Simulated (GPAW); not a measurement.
# BeSe (F-43m) in GPAW: a series of runs

One crystal, BeSe, is run at these levels: PBE, LDA, AM05, PBEsol; tasks: G0W0 quasiparticle levels, dielectric tensor.

Program: GPAW 26.7.0. These are calculated values, not measurements. Logs are shortened: lines on timing, memory, paths and dates and some standing lists are left out, and cuts for length are marked. The log counts tension as positive stress, the text compression.

**1. The structure**

The structure is cubic, space group F-43m (No. 216). Conventional cell: a = 5.070 Å, b = 5.070 Å, c = 5.070 Å, α = 90.00°, β = 90.00°, γ = 90.00°. Se (site symmetry -43m) is surrounded by 4 Be at 2.20 Å. Be (site symmetry -43m) has 4 Se at 2.20 Å as nearest neighbours.

**2. G0W0 quasiparticle levels, PBE**

File run.py:

```python
import json
import numpy as np
from ase import Atoms
from ase.dft.bandgap import bandgap
from ase.io import write
from gpaw import GPAW, PW
from gpaw.response.g0w0 import G0W0

atoms = Atoms(['Se', 'Be'],
              cell=[[0.0, 2.535, 2.535],
                    [2.535, 0.0, 2.535],
                    [2.535, 2.535, 0.0]],
              scaled_positions=[[0.75, 0.75, 0.75],
                                [0.0, 0.0, 0.0]],
              pbc=True)

calc = GPAW(mode=PW(600),
            xc='PBE',
            kpts={'size': (6, 6, 6), 'gamma': True},
            occupations={'name': 'fermi-dirac', 'width': 0.001},
            nbands=11,
            convergence={'density': 1e-06},
            maxiter=150,
            txt='gpaw.txt')
atoms.calc = calc
energy = atoms.get_potential_energy()
calc.write('gs.gpw')
write('result.traj', atoms)
print(f'Energy: {energy:.6f} eV')
print('Fermi level:', round(calc.get_fermi_level(), 4), 'eV')
print(f'Gap: {bandgap(calc)[0]:.4f} eV, direct: {bandgap(calc, direct=True)[0]:.4f} eV')

calc.diagonalize_full_hamiltonian(nbands=213)
calc.write('full.gpw', mode='all')

ibz = calc.get_ibz_k_points()
gap, vbm, cbm = bandgap(calc, output=None)
gap, direct, _ = bandgap(calc, direct=True, output=None)
gamma = int(np.abs(ibz).sum(1).argmin())
kpts = sorted({gamma, vbm[1], cbm[1], direct[1]})
gw = G0W0(calc='full.gpw',
          filename='gw',
          ecut=200,
          ecut_extrapolation=True,
          relbands=(-2, 2),
          kpts=kpts,
          integrate_gamma='WS',
          ppa=True)
gw.calculate()
results = {mode: {key: np.asarray(r[key]).tolist() for key in ['f', 'eps', 'vxc', 'exx', 'sigma', 'Z', 'qp', 'sigma_eskn']}
           for mode, r in gw.all_results.items()}
json.dump({'kpts': ibz[kpts].tolist(), 'results': results}, open('gw.json', 'w'))
for mode, r in results.items():
    f, qp = np.array(r['f']), np.array(r['qp'])
    print(mode, 'quasiparticle energies (eV):')
    print(qp.round(3))
    print(mode, 'gap:', round(qp[f < 0.5].min() - qp[f > 0.5].max(), 4), 'eV')
```

Potentials or basis: GPAW PAW data sets (gpaw-data 1.2.1), pw.

Run with:

```console
$ OMP_NUM_THREADS=1 python run.py
```

gpaw.txt:

```text
__  _  _
 | _ |_)|_||  |
 |__||  | ||/\| - 26.7.0

Input parameters:
  mode=PW(ecut=600.0),
  convergence={'density': 1e-06},
  kpts=MonkhorstPack(size=(6, 6, 6), gamma=True),
  maxiter=150,
  nbands=11,
  occupations=Occupations(name='fermi-dirac', width=0.001),
  xc=XC(name='PBE')

Diagonalizing LCAO Hamiltonian
Converting LCAO to pw mode

                   Se

       Be

Atoms  # Å, Bohr magnetons
|   | symbol |        x |        y |        z |    initial magnetic moments |
|---|--------|----------|----------|----------|-----------------------------|
| 0 |     Se | 3.802500 | 3.802500 | 3.802500 | ( 0.0000,  0.0000,  0.0000) |
| 1 |     Be | 0.000000 | 0.000000 | 0.000000 | ( 0.0000,  0.0000,  0.0000) |

Unit cell  # Å
| periodic |        x |        y |        z |  lengths |    angles |
|----------|----------|----------|----------|----------|-----------|
|      yes | 0.000000 | 2.535000 | 2.535000 | 3.585031 | 60.000000 |
|      yes | 2.535000 | 0.000000 | 2.535000 | 3.585031 | 60.000000 |
|      yes | 2.535000 | 2.535000 | 0.000000 | 3.585031 | 60.000000 |

Number of symmetries: 24
Symmetry operations  # r_c * U_cc + t_c -> r_c
|    | kind |            matrix            |
|----|------|------------------------------|
|  0 |  E   |  1, 0, 0,  0, 1, 0,  0, 0, 1 |
|  1 |  σ   |  1, 0, 0,  0, 0, 1,  0, 1, 0 |
|  2 |  σ   |  1, 0,-1,  0, 1,-1,  0, 0,-1 |
|  3 |  C3  |  1, 0,-1,  0, 0,-1,  0, 1,-1 |
|  4 |  C3  |  1,-1, 0,  0,-1, 1,  0,-1, 0 |
|  5 |  σ   |  1,-1, 0,  0,-1, 0,  0,-1, 1 |
|  6 |  σ   |  0, 1, 0,  1, 0, 0,  0, 0, 1 |
|  7 |  C3  |  0, 1, 0,  0, 0, 1,  1, 0, 0 |
|  8 |  C2  |  0, 1,-1,  1, 0,-1,  0, 0,-1 |
|  9 |  S4  |  0, 1,-1,  0, 0,-1,  1, 0,-1 |
| 10 |  C3  |  0, 0, 1,  1, 0, 0,  0, 1, 0 |
| 11 |  σ   |  0, 0, 1,  0, 1, 0,  1, 0, 0 |
| 12 |  S4  |  0, 0,-1,  1, 0,-1,  0, 1,-1 |
| 13 |  C3  |  0, 0,-1,  0, 1,-1,  1, 0,-1 |
| 14 |  S4  |  0,-1, 1,  1,-1, 0,  0,-1, 0 |
| 15 |  C2  |  0,-1, 1,  0,-1, 0,  1,-1, 0 |
| 16 |  C3  |  0,-1, 0,  1,-1, 0,  0,-1, 1 |
| 17 |  S4  |  0,-1, 0,  0,-1, 1,  1,-1, 0 |
| 18 |  S4  | -1, 1, 0, -1, 0, 1, -1, 0, 0 |
| 19 |  C3  | -1, 1, 0, -1, 0, 0, -1, 0, 1 |
| 20 |  C3  | -1, 0, 1, -1, 1, 0, -1, 0, 0 |
| 21 |  S4  | -1, 0, 1, -1, 0, 0, -1, 1, 0 |
| 22 |  σ   | -1, 0, 0, -1, 1, 0, -1, 0, 1 |
| 23 |  C2  | -1, 0, 0, -1, 0, 1, -1, 1, 0 |

BZ-sampling:
  Number of BZ points: 216
  Number of IBZ points: 16

  Monkhorst-Pack size: [6, 6, 6]
  Monkhorst-Pack shift: [0.08333333333333333, 0.08333333333333333, 0.08333333333333333]

K-points  # in reciprocal-cell coordinates
|     |                                coordinates |     weight |
|-----|--------------------------------------------|------------|
|   0 | (  0.00000000,   0.00000000,   0.00000000) | 0.00462963 |
|   1 | (  0.16666667,   0.16666667,   0.00000000) | 0.02777778 |
|   2 | (  0.16666667,   0.16666667,   0.16666667) | 0.03703704 |
|   3 | (  0.33333333,   0.16666667,   0.16666667) | 0.05555556 |
|   4 | (  0.33333333,   0.33333333,  -0.33333333) | 0.05555556 |
|   5 | (  0.33333333,   0.33333333,   0.00000000) | 0.02777778 |
|   6 | (  0.33333333,   0.33333333,   0.16666667) | 0.11111111 |
|   7 | (  0.33333333,   0.33333333,   0.33333333) | 0.03703704 |
|   8 | (  0.50000000,   0.33333333,  -0.33333333) | 0.11111111 |
|   9 | (  0.50000000,   0.33333333,  -0.16666667) | 0.05555556 |
| ... |                                            |            |
|  15 | (  0.50000000,   0.50000000,   0.50000000) | 0.01851852 |

Plane wave coefficients: 1106
Cutoff: 600.0 eV

Spin-components: 1 (collinear spins)
Bands:           11
Projectors:      8
Spin-degeneracy: 2
Datatype:        complex128

Parallelization:
  kpt:    1
  domain: 1
  band:   1

Density:
  Valence electrons: 8.0
  Components: 1
  Grid points: [21 21 21]
  Charge: 0.0  # |e|

Potential:
  Grid points: [21 21 21]

species:
  Se:
    name:    Selenium
    Z:       34.0
    valence: 6
    core:    28
    charge:  0.0  # [|e|]
    compensation charges:
      type: gauss
      rc: 0.27  # [Å]
      lmax: 2
    cutoffs:
      filter: 1.77  # [Å]
      core: 2.67  # [Å]
    projectors
    | kind |    occ | energy [eV] | rcut [Å] |
    |------|--------|-------------|----------|
    |   4s |  2.000 |     -17.277 |    0.847 |
    |   4p |  4.000 |      -6.512 |    1.005 |
    |    s |        |       9.935 |    0.847 |
    |    p |        |      20.699 |    1.005 |
    |    d |        |       0.000 |    0.847 |

    Using partial waves for Se as LCAO basis

  Be:
    name:    Beryllium
    Z:       4.0
    valence: 2
    core:    2
    charge:  0.0  # [|e|]
    compensation charges:
      type: gauss
      rc: 0.25  # [Å]
      lmax: 2
    cutoffs:
      filter: 1.42  # [Å]
      core: 1.77  # [Å]
    projectors
    | kind |    occ | energy [eV] | rcut [Å] |
    |------|--------|-------------|----------|
    |   2s |  2.000 |      -5.610 |    0.794 |
    |   2p |  0.000 |      -2.018 |    0.794 |
    |    s |        |      21.602 |    0.794 |

    Using partial waves for Be as LCAO basis

Reference energy: -66501.717104  # eV

eigensolver:
  PPCG
  Converge bands: occupied
  niter=2

density mixing:
  MSR1-Mixer
  Pratt-step length: 0.05
  Maximum mixing coefficient: 0.75
  Old densities: 10
  SVD Regularization: 0.005
  Good broyden scale: 1.0
  Trust region scale: 1.0
  Backstep threshold: 4.0
  History deletion threshold: 6.0
  Fourier metric: weight=20.0, sigma=0.015

occupation numbers:
  Fermi-Dirac:
    width: 0.0010  # eV

poisson solver:
  ecut: 4800.0  # eV

xc functional:
  name: PBE with 2 nearest neighbor stencil

convergence criteria:
- Maximum integral of absolute [dens]ity change: 1e-06 electrons / valence electron
- Maximum [total energy] change in last 3 cyles: 0.0005 eV / valence electron
- Maximum integral of absolute [eigenst]ate change: 4e-08 eV^2 / valence electron
maximum number of iterations: 150

SCF iterations
|iter     | |      energy | eigst |  dens |
|---------|-|-------------|-------|-------|
|iter:   1| |   -8.850066 | -0.26 |       |
|iter:   2| |   -8.836619 | -2.57 | -0.95 |
|iter:   3| |   -8.743056 | -2.26 | -0.98 |
|iter:   4| |   -8.743645 | -3.12 | -1.56 |
|iter:   5| |   -8.743889c| -4.69 | -2.21 |
|iter:   6| |   -8.743891c| -6.35 | -3.58 |
|iter:   7| |   -8.743892c| -7.57c| -4.02 |
|iter:   8| |   -8.743892c| -8.07c| -4.83 |
|iter:   9| |   -8.743892c| -8.69c| -5.32 |
|iter:  10| |   -8.743892c| -9.03c| -5.86 |
|iter:  11| |   -8.743892c| -9.56c| -6.85c|

Converged in 11 steps
Energy contributions relative to reference atoms: (reference = -66501.717104)

Energy contributions:
  Kinetic:          17.505069
  Coulomb:         -15.508934
  Zero:             -0.067095
  External:          0.000000
  Xc:              -10.672931
  Entropy:          -0.000000
  Spinorbit:         0.000000
  ----------------------------
  Free energy:      -8.743892
  Extrapolated:     -8.743892

dipole moment: (-1.243667, -1.243667, -1.243667)  # |e|*Ang

Fermi level: 7.052
Eigenvalues  # (at kpt = [0.000, 0.000, 0.000])
| band index |      eig [eV] | occ [0-2] |
|------------|---------------|-----------|
|          0 |        -8.690 |     2.000 |
|          1 |         5.401 |     2.000 |
|          2 |         5.401 |     2.000 |
|          3 |         5.401 |     2.000 |
|          4 |        10.100 |     0.000 |
|          5 |        10.407 |     0.000 |
|          6 |        10.407 |     0.000 |
|          7 |        10.407 |     0.000 |
|          8 |        17.709 |     0.000 |
|          9 |        18.117 |     0.000 |
|         10 |        18.118 |     0.000 |

Gap: 2.525 eV
Transition (v -> c):
  (s=0, k=0, n=3, [0.00, 0.00, 0.00]) -> (s=0, k=12, n=4, [0.50, 0.50, 0.00])
Direct/indirect transitions are different
Direct gap: 4.699 eV
Transition at: (s=0, k=0, n=3, [0.00, 0.00, 0.00])
# Writing to gs.gpw (mode='')

Matrix size: 1106x1106
# Writing to full.gpw (mode='all')
```

Wall time 32 min (1 thread of Intel Xeon Platinum 8259CL at 2.50GHz (Skylake/Cascade Lake), shared host); peak memory 0.41 GiB.

What came out:

| Quantity | Value |
| --- | --- |
| Free energy | -8.7439 eV |
| Band gap on the k mesh, mean-field level | 2.53 eV, indirect (least direct gap 4.70 eV) |
| Quasiparticle gap | 3.69 eV |
| Least direct quasiparticle gap | 6.18 eV |

Caveat: the k mesh is coarse; the quasiparticle gap is taken among the few k points that were corrected; the long-wavelength limit can be off by a per cent or two.

**3. Dielectric tensor, PBE**

File run.py:

```python
import numpy as np
from ase import Atoms
from ase.dft.bandgap import bandgap
from ase.io import write
from gpaw import GPAW, PW
from gpaw.response.df import DielectricFunction

atoms = Atoms(['Se', 'Be'],
              cell=[[0.0, 2.535, 2.535],
                    [2.535, 0.0, 2.535],
                    [2.535, 2.535, 0.0]],
              scaled_positions=[[0.75, 0.75, 0.75],
                                [0.0, 0.0, 0.0]],
              pbc=True)

calc = GPAW(mode=PW(600),
            xc='PBE',
            kpts={'size': (7, 7, 7), 'gamma': True},
            occupations={'name': 'fermi-dirac', 'width': 0.001},
            nbands=11,
            convergence={'density': 1e-06},
            maxiter=150,
            txt='gpaw.txt')
atoms.calc = calc
energy = atoms.get_potential_energy()
calc.write('gs.gpw')
write('result.traj', atoms)
print(f'Energy: {energy:.6f} eV')
print('Fermi level:', round(calc.get_fermi_level(), 4), 'eV')
print(f'Gap: {bandgap(calc)[0]:.4f} eV, direct: {bandgap(calc, direct=True)[0]:.4f} eV')

for size in [(16, 16, 16), (23, 23, 23)]:
    name = 'x'.join(str(n) for n in size)
    dense = calc.fixed_density(kpts={'size': size, 'gamma': True},
                               nbands=30, convergence={'bands': 24, 'eigenstates': 1e-7},
                               update_fermi_level=True, txt=f'dense-{name}.txt')
    dense.write(f'{name}.gpw', mode='all')
    df = DielectricFunction(f'{name}.gpw', frequencies=np.array([0.0]), hilbert=False, eta=0.001,
                            ecut=80, nbands=24, intraband=False, txt=f'df-{name}.txt')
    for xc in ['RPA', 'Bootstrap', 'LR0.2']:
        for direction in ['x', 'y', 'z', [0, 1, 1], [1, 0, 1], [1, 1, 0]]:
            e0, e = df.get_macroscopic_dielectric_constant(xc=xc, direction=direction)
            print(f'{name} {xc} {direction}: {e0:.4f} without, {e:.4f} with local fields')
```

Potentials or basis: GPAW PAW data sets (gpaw-data 1.2.1), pw.

Run with:

```console
$ OMP_NUM_THREADS=1 python run.py
```

gpaw.txt:

```text
__  _  _
 | _ |_)|_||  |
 |__||  | ||/\| - 26.7.0

Input parameters:
  mode=PW(ecut=600.0),
  convergence={'density': 1e-06},
  kpts=MonkhorstPack(size=(7, 7, 7), gamma=True),
  maxiter=150,
  nbands=11,
  occupations=Occupations(name='fermi-dirac', width=0.001),
  xc=XC(name='PBE')

Diagonalizing LCAO Hamiltonian
Converting LCAO to pw mode

                   Se

       Be

Atoms  # Å, Bohr magnetons
|   | symbol |        x |        y |        z |    initial magnetic moments |
|---|--------|----------|----------|----------|-----------------------------|
| 0 |     Se | 3.802500 | 3.802500 | 3.802500 | ( 0.0000,  0.0000,  0.0000) |
| 1 |     Be | 0.000000 | 0.000000 | 0.000000 | ( 0.0000,  0.0000,  0.0000) |

Unit cell  # Å
| periodic |        x |        y |        z |  lengths |    angles |
|----------|----------|----------|----------|----------|-----------|
|      yes | 0.000000 | 2.535000 | 2.535000 | 3.585031 | 60.000000 |
|      yes | 2.535000 | 0.000000 | 2.535000 | 3.585031 | 60.000000 |
|      yes | 2.535000 | 2.535000 | 0.000000 | 3.585031 | 60.000000 |

Number of symmetries: 24
Symmetry operations  # r_c * U_cc + t_c -> r_c
|    | kind |            matrix            |
|----|------|------------------------------|
|  0 |  E   |  1, 0, 0,  0, 1, 0,  0, 0, 1 |
|  1 |  σ   |  1, 0, 0,  0, 0, 1,  0, 1, 0 |
|  2 |  σ   |  1, 0,-1,  0, 1,-1,  0, 0,-1 |
|  3 |  C3  |  1, 0,-1,  0, 0,-1,  0, 1,-1 |
|  4 |  C3  |  1,-1, 0,  0,-1, 1,  0,-1, 0 |
|  5 |  σ   |  1,-1, 0,  0,-1, 0,  0,-1, 1 |
|  6 |  σ   |  0, 1, 0,  1, 0, 0,  0, 0, 1 |
|  7 |  C3  |  0, 1, 0,  0, 0, 1,  1, 0, 0 |
|  8 |  C2  |  0, 1,-1,  1, 0,-1,  0, 0,-1 |
|  9 |  S4  |  0, 1,-1,  0, 0,-1,  1, 0,-1 |
| 10 |  C3  |  0, 0, 1,  1, 0, 0,  0, 1, 0 |
| 11 |  σ   |  0, 0, 1,  0, 1, 0,  1, 0, 0 |
| 12 |  S4  |  0, 0,-1,  1, 0,-1,  0, 1,-1 |
| 13 |  C3  |  0, 0,-1,  0, 1,-1,  1, 0,-1 |
| 14 |  S4  |  0,-1, 1,  1,-1, 0,  0,-1, 0 |
| 15 |  C2  |  0,-1, 1,  0,-1, 0,  1,-1, 0 |
| 16 |  C3  |  0,-1, 0,  1,-1, 0,  0,-1, 1 |
| 17 |  S4  |  0,-1, 0,  0,-1, 1,  1,-1, 0 |
| 18 |  S4  | -1, 1, 0, -1, 0, 1, -1, 0, 0 |
| 19 |  C3  | -1, 1, 0, -1, 0, 0, -1, 0, 1 |
| 20 |  C3  | -1, 0, 1, -1, 1, 0, -1, 0, 0 |
| 21 |  S4  | -1, 0, 1, -1, 0, 0, -1, 1, 0 |
| 22 |  σ   | -1, 0, 0, -1, 1, 0, -1, 0, 1 |
| 23 |  C2  | -1, 0, 0, -1, 0, 1, -1, 1, 0 |

BZ-sampling:
  Number of BZ points: 343
  Number of IBZ points: 20

  Monkhorst-Pack size: [7, 7, 7]
  Monkhorst-Pack shift: [0, 0, 0]
[... 57 lines left out ...]
    |   4s |  2.000 |     -17.277 |    0.847 |
    |   4p |  4.000 |      -6.512 |    1.005 |
    |    s |        |       9.935 |    0.847 |
    |    p |        |      20.699 |    1.005 |
    |    d |        |       0.000 |    0.847 |

    Using partial waves for Se as LCAO basis

  Be:
    name:    Beryllium
    Z:       4.0
    valence: 2
    core:    2
    charge:  0.0  # [|e|]
    compensation charges:
      type: gauss
      rc: 0.25  # [Å]
      lmax: 2
    cutoffs:
      filter: 1.42  # [Å]
      core: 1.77  # [Å]
    projectors
    | kind |    occ | energy [eV] | rcut [Å] |
    |------|--------|-------------|----------|
    |   2s |  2.000 |      -5.610 |    0.794 |
    |   2p |  0.000 |      -2.018 |    0.794 |
    |    s |        |      21.602 |    0.794 |

    Using partial waves for Be as LCAO basis

Reference energy: -66501.717104  # eV

eigensolver:
  PPCG
  Converge bands: occupied
  niter=2

density mixing:
  MSR1-Mixer
  Pratt-step length: 0.05
  Maximum mixing coefficient: 0.75
  Old densities: 10
  SVD Regularization: 0.005
  Good broyden scale: 1.0
  Trust region scale: 1.0
  Backstep threshold: 4.0
  History deletion threshold: 6.0
  Fourier metric: weight=20.0, sigma=0.015

occupation numbers:
  Fermi-Dirac:
    width: 0.0010  # eV

poisson solver:
  ecut: 4800.0  # eV

xc functional:
  name: PBE with 2 nearest neighbor stencil

convergence criteria:
- Maximum integral of absolute [dens]ity change: 1e-06 electrons / valence electron
- Maximum [total energy] change in last 3 cyles: 0.0005 eV / valence electron
- Maximum integral of absolute [eigenst]ate change: 4e-08 eV^2 / valence electron
maximum number of iterations: 150

SCF iterations
|iter     | |      energy | eigst |  dens |
|---------|-|-------------|-------|-------|
|iter:   1| |   -8.853218 | -0.26 |       |
|iter:   2| |   -8.839799 | -2.56 | -0.95 |
|iter:   3| |   -8.746491 | -2.26 | -0.98 |
|iter:   4| |   -8.747054 | -3.13 | -1.56 |
|iter:   5| |   -8.747293c| -4.72 | -2.21 |
|iter:   6| |   -8.747295c| -6.37 | -3.56 |
|iter:   7| |   -8.747295c| -7.60c| -4.03 |
|iter:   8| |   -8.747295c| -8.11c| -4.85 |
|iter:   9| |   -8.747295c| -8.71c| -5.33 |
|iter:  10| |   -8.747295c| -9.05c| -5.87 |
|iter:  11| |   -8.747295c| -9.58c| -6.91c|

Converged in 11 steps
Energy contributions relative to reference atoms: (reference = -66501.717104)

Energy contributions:
  Kinetic:          17.474807
  Coulomb:         -15.487801
  Zero:             -0.067089
  External:          0.000000
  Xc:              -10.667213
  Entropy:          -0.000000
  Spinorbit:         0.000000
  ----------------------------
  Free energy:      -8.747295
  Extrapolated:     -8.747295

dipole moment: (-1.242707, -1.242707, -1.242707)  # |e|*Ang

Fermi level: 7.086
Eigenvalues  # (at kpt = [0.000, 0.000, 0.000])
| band index |      eig [eV] | occ [0-2] |
|------------|---------------|-----------|
|          0 |        -8.692 |     2.000 |
|          1 |         5.399 |     2.000 |
|          2 |         5.399 |     2.000 |
|          3 |         5.399 |     2.000 |
|          4 |        10.098 |     0.000 |
|          5 |        10.406 |     0.000 |
|          6 |        10.406 |     0.000 |
|          7 |        10.406 |     0.000 |
|          8 |        17.709 |     0.000 |
|          9 |        18.117 |     0.000 |
|         10 |        18.117 |     0.000 |

Gap: 2.662 eV
Transition (v -> c):
  (s=0, k=0, n=3, [0.00, 0.00, 0.00]) -> (s=0, k=16, n=4, [0.43, 0.43, 0.00])
Direct/indirect transitions are different
Direct gap: 4.700 eV
Transition at: (s=0, k=0, n=3, [0.00, 0.00, 0.00])
# Writing to gs.gpw (mode='')
```

df-16x16x16.txt:

```text
FrequencyGridDescriptor(from 0.000 to 0.000 eV, 1 points)
FrequencyGridDescriptor(from 0.000 to 0.000 eV, 1 points)

Calculating chi0 body with:
    Ground state adapter containing:
    Number of spins: 1
    Number of kpoints: 4096
    Number of irreducible kpoints: 145
    Number of completely occupied states: 4
    Number of partially occupied states: 4

[... 65 lines left out ...]
2 alpha = (-0.02930722843341205-3.583454744788341e-19j)
Self consistent fxc finished in 2 iterations !
Calculating Bootstrap kernel
0 alpha = (-0.03304568767388147-4.27808234624025e-19j)
1 alpha = (-0.028729366734076344-3.305638634141327e-19j)
2 alpha = (-0.029307228433412068-3.294203370514651e-19j)
Self consistent fxc finished in 2 iterations !
Calculating LR kernel with alpha = 0.2
Calculating LR kernel with alpha = 0.2
Calculating LR kernel with alpha = 0.2
Calculating LR kernel with alpha = 0.2
Calculating LR kernel with alpha = 0.2
Calculating LR kernel with alpha = 0.2
```

Wall time 12 min (1 thread of Intel Xeon at 2.50GHz (Skylake/Cascade Lake), shared host); peak memory 0.6 GiB.

Results:

```yaml
Free_energy: -8.7473 eV
Band_gap_on_the_k_mesh: 2.66 eV, indirect (least direct gap 4.70 eV)
Electronic_dielectric_tensor_diagonal: 5.56
```

Electronic dielectric tensor:
```
5.56 0.00 0.00
0.00 5.56 0.00
0.00 0.00 5.56
```

Caveat: the long-wavelength limit can be off by a per cent or two; an odd mesh through Γ misses points on the zone boundary, where band edges often lie.

(Part 1 of 2 ends here.)
